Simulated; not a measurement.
**Point defect: Cr on a Sn site in SnS₂**

Level of theory: DFT PBE, scalar-relativistic, plane waves, PAW. (420 eV cutoff, 2×2×2 k-mesh, Gaussian smearing of 0.01 eV, collinear spin)

Host crystal, relaxed:

```xyz
3
Lattice="3.7031 0.0000 0.0000 -1.8516 3.2070 0.0000 0.0000 0.0000 6.8277" Properties=species:S:1:pos:R:3 pbc="T T T"
Sn    0.0000    0.0000    0.0000
S     0.0000    2.1380    1.4779
S     1.8516    1.0690    5.3498
```

Supercell of 12 atoms, rows in host cell vectors: 0 0 1; 2 0 0; 0 2 0. Atoms relax at the host's cell, keeping the symmetry that the supercell leaves at the site. The cell is small, so energies carry finite-size errors of tenths of an eV. The host's Kohn–Sham gap is 1.53 eV. Atoms are taken from and returned to the elements' standard states. Charged cells are corrected for image charges with the computed static dielectric tensor (mean 12.3) and aligned with the host's potential at far atoms (alignment terms reach 0.52 eV; the program doubts the alignment in some charges, where it is up to 0.52 eV). No band-filling term is added, and the Fermi level counts from the host's valence band top.

Defect: Cr on a Sn site at (0.000, 0.000, 0.000) of the host cell.

**Question.** What is the formation energy of the neutral defect?

**Answer.** 0.14 eV.

**Question.** Does the neutral defect carry a moment, and how do its surroundings relax?

**Answer.** It changes the cell's moment by 2.00 μB. The nearest neighbours before are 6 S at 2.60 Å; after relaxation the atoms near the site are 6 S at 2.42 Å; the largest move is 0.18 Å.

**Question.** Charges +1, 0, -1 were computed. Which is stable where in the gap?

**Answer.** Among the charges computed the stable one is +1 at the valence band top, changing to 0 at 0.02 eV, changing to -1 at 0.59 eV. In charge +1, 0 the cell has partly filled bands: a level of the defect may be part filled, the carrier may sit in the host's bands, or levels may cross between the k points, so transitions that involve it are doubtful. Without the alignment that the program doubts, the level (+1/0) would lie at -0.50 eV, outside the gap, so these runs don't decide whether the defect changes charge there. Levels between neighbouring charges: (+1/0) 0.02 eV, (0/-1) 0.59 eV.

Cost: 4 runs of about 5.1 core-minutes in all, on Intel Xeon Processor @ 2.50GHz (Skylake/Cascade Lake) (shared hosts).